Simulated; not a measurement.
# Equilibrium volume of SnP by functional

```cif
data_structure
_symmetry_space_group_name_H-M 'Fm-3m'
_symmetry_Int_Tables_number 225
_cell_length_a 5.5587
_cell_length_b 5.5587
_cell_length_c 5.5587
_cell_angle_alpha 90.000
_cell_angle_beta 90.000
_cell_angle_gamma 90.000
_cell_volume 171.76
loop_
_atom_site_label
_atom_site_type_symbol
_atom_site_symmetry_multiplicity
_atom_site_Wyckoff_symbol
_atom_site_fract_x
_atom_site_fract_y
_atom_site_fract_z
_atom_site_occupancy
Sn1 Sn 4 b 0.50000 0.00000 0.00000 1
P1 P 4 a 0.00000 0.00000 0.00000 1
```

The runs use the primitive cell with vectors (0.000, 2.779, 2.779), (2.779, 0.000, 2.779), (2.779, 2.779, 0.000) Å, to which the k mesh refers.

Structure from Materials Project entry mp-475 (possibly hypothetical), not relaxed further.

Spin–orbit coupling is left out, though it moves levels of the heavy atoms by tenths of an eV or more.

All-electron LAPW, scalar-relativistic.

Numerical set-up: a Γ-centred 10×10×10 k mesh, Fermi–Dirac smearing of 0.05 eV, basis error target 0.5 meV/atom, no spin polarisation.

With PBEsol, a Birch–Murnaghan fit over five volumes gives V0 = 20.99 Å³/atom, B0 = 84.0 GPa and B0′ = 4.58. At the listed cell (21.47 Å³/atom) the functionals give these pressures:

```json
{"functional": "PBEsol", "P (GPa)": "-1.80"}
{"functional": "LDA", "P (GPa)": "-3.32"}
{"functional": "r²SCAN", "P (GPa)": "-0.14"}
{"functional": "PBE", "P (GPa)": "1.48"}
```

**Question.** Taking the stiffness at this cell, B = B0 + B0′P = 75.8 GPa, to hold for all functionals, estimate each one's zero-pressure volume for this shape.

**Answer.** Murnaghan's form from the cell, V0 = V (1 − B0′P/B)^(−1/B0′), gives LDA 20.63, r²SCAN 21.43, PBE 21.91 Å³/atom, against 20.99 for PBEsol; in length, LDA -0.6 %, r²SCAN +0.7 %, PBE +1.4 % from PBEsol. Each functional's own stiffness differs, by 20 to 30 % at times, and the shifts of volume are uncertain by as much.

**Question.** A second r²SCAN run at V/V(cell) = 1.04 gives -3.09 GPa. Use both r²SCAN points to improve its estimate.

**Answer.** The mean modulus over that step is −ΔP/Δln V = 75 GPa. A Murnaghan curve with the same B0′ through both points has B0 = 83 GPa and V0 = 21.43 Å³/atom, which confirms the first estimate of 21.43.

Run times: 9 timed runs behind this (inputs of 2 atoms) took 6.6 to 15 s of wall time each (median 11 s), on one thread of AMD EPYC 7R43 (Zen 3) or Arm Neoverse V1. Launch command: `dft run input.yaml --threads 1 --pin off --max-ram 2048MiB --backend cpu --events-out ev --progress --plain --runs-dir out`. The hosts were shared with other jobs. The program was a development build.
